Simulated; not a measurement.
Crystal: TaMoW.

```xyz
3
Lattice="0.0000 2.2861 6.7469 1.6019 0.0000 6.7469 1.6019 2.2861 0.0000" Properties=species:S:1:pos:R:3 pbc="T T T"
W     1.6019    2.2861    4.5351
Ta    1.6019    2.2861    8.9910
Mo    1.6019    2.2861   13.4613
```

The cell comes from a database or a generator and needn't be the stable form of this composition.

Base run:

* Program: an electronic-structure code
* Functional: PBEsol
* Potentials or basis: built-in PAW
* Cutoff: 420 eV
* Density cutoff: 1680 eV
* k mesh: 10 × 10 × 10
* Occupations: fermi-dirac, width 0.05 eV
* Spin: no spin polarisation

Its results: band gap on the k mesh none (metal or under the smearing width); pressure -5.9 GPa; largest force 0.028 eV/Å.

Question: The run is repeated on the same cell with these changes: potentials or basis from built-in PAW to JTH PAW; cutoff from 420 eV to 1800 eV; density cutoff from 1680 eV to 7200 eV. What comes out?

Answer: Band gap on the k mesh none (metal or under the smearing width); pressure -5.5 GPa; largest force 0.038 eV/Å.

Caveats: the PAW data sets come from PBE, with cores solved anew for the run's functional, which leaves a small shift of forces and pressure (some runs).

Not every run made on this cell is shown here.

Time and hardware: of two timed runs behind this (PBEsol single point; inputs of 3 atoms), the shorter took 11 s of wall time and the longer 85 s, on 2 threads of Intel Xeon Platinum 8259CL (Skylake/Cascade Lake). The hosts were shared, and the program was a development build.
